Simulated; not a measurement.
LaSe:

```
La Se
1.0
     0.00000    3.03000    3.03000
     3.03000    0.00000    3.03000
     3.03000    3.03000    0.00000
La Se
1 1
Direct
  0.00000 0.00000 0.00000
  0.50000 0.50000 0.50000
```

Base run:

```yaml
Program: an electronic-structure code
Functional: LDA
Potentials_or_basis: built-in PAW
Cutoff: "420 eV (not typed: the program's choice for these potentials)"
k_mesh: 8 × 8 × 8
Occupations: fermi-dirac, width 0.05 eV
Spin: no spin polarisation
```

Its results: band gap on the k mesh none (metal or under the smearing width); pressure -3.1 GPa.

Question: After a change of settings the same cell gave: band gap on the k mesh none (metal or under the smearing width); pressure -1.4 GPa. Which change was it?
A. functional from LDA to PBEsol
B. functional from LDA to revPBE
C. functional from LDA to RPBE
D. functional from LDA to PBE

Answer: A.

PBEsol binds less tightly than LDA, so the same cell stands under more pressure.

Caveats: spin-orbit coupling is left out, which moves the levels of the heavy elements; the PAW data sets come from PBE, with cores solved anew for the run's functional, which leaves a small shift of forces and pressure.

Timing: 7 timed runs behind this (inputs of 2 atoms) took 0.57 to 8.9 s of wall time each (median 1.3 s), on 2 threads of Intel Xeon 6975P-C (Granite Rapids). The hosts were shared with other jobs. The program was a development build.
